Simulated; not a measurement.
CrN:

```xyz
2
Lattice="0.0000 2.1999 2.1999 2.1999 0.0000 2.1999 2.1999 2.1999 0.0000" Properties=species:S:1:pos:R:3 pbc="T T T"
Cr    3.2998    3.2998    3.2998
N     0.0000    0.0000    0.0000
```

The cell comes from a database or a generator and needn't be the stable form of this composition.

| Item | Value |
| --- | --- |
| Program | unnamed code |
| Task | relaxation of cell and atoms |
| Functional | PBEsol |
| Dispersion | D4 |
| Potentials or basis | built-in PAW |
| Cutoff | 420 eV (not typed: the program's choice for these potentials) |
| k mesh | 10 × 10 × 10 |
| Occupations | fermi-dirac, width 0.05 eV |
| Spin | collinear spin, ferromagnetic start |
| Starting moments | [3.0, 0.0] μB |

At the start: volume 10.65 Å³/atom.

Task: Where does the relaxation end?

Result: It ends after 12 steps and the volume is 9.96 Å³/atom (-6.4 %); space group F-43m (No. 216, to 0.05 Å); moment 1.61 μB per cell.

Step by step:
```
step  energy change (eV)  largest force (eV/Å)  volume (Å³)
   1              0.0000                0.0000        21.29
   2             -0.0484                0.0000        20.56
   3             -0.0647                0.0000        19.88
   4             -0.0641                0.0000        20.05
   5             -0.0649                0.0000        19.99
   6             -0.0652                0.0000        19.95
   7             -0.0653                0.0000        19.92
   8             -0.0653                0.0000        19.94
   9             -0.0653                0.0000        19.93
  10             -0.0621                0.0000        19.93
  11             -0.0621                0.0000        19.93
  12             -0.0621                0.0000        19.93
```

Final structure:
```xyz
2
Lattice="0.0000 2.1518 2.1518 2.1518 0.0000 2.1518 2.1518 2.1518 0.0000" Properties=species:S:1:pos:R:3 pbc="T T T"
Cr    3.2277    3.2277    3.2277
N     0.0000    0.0000    0.0000
```

Caveat: the plane-wave basis is chosen anew once the cell has moved, so the energies of steps on either side of that aren't comparable; the pressure holds a Pulay correction of +0.5 GPa for the finite cutoff; a cell with one magnetic atom can't hold antiferromagnetic order, which such compounds often take; pairwise dispersion overbinds metals, which lowers pressure and volume; the PAW data sets come from PBE, with cores solved anew for the run's functional, which leaves a small shift of forces and pressure.

Time and hardware: the PBEsol+D4 cell relaxation behind this (2 atoms in its input) took 27 s (wall time) on 2 threads of AMD EPYC 7R43 (Zen 3), with a peak memory of 0.36 GiB. Command: `dft run input.yaml --threads 2 --pin off --max-ram 5632MiB --backend cpu --events-out ev --progress --plain --runs-dir out`. The host was shared, so the time is rough. The program was a development build.
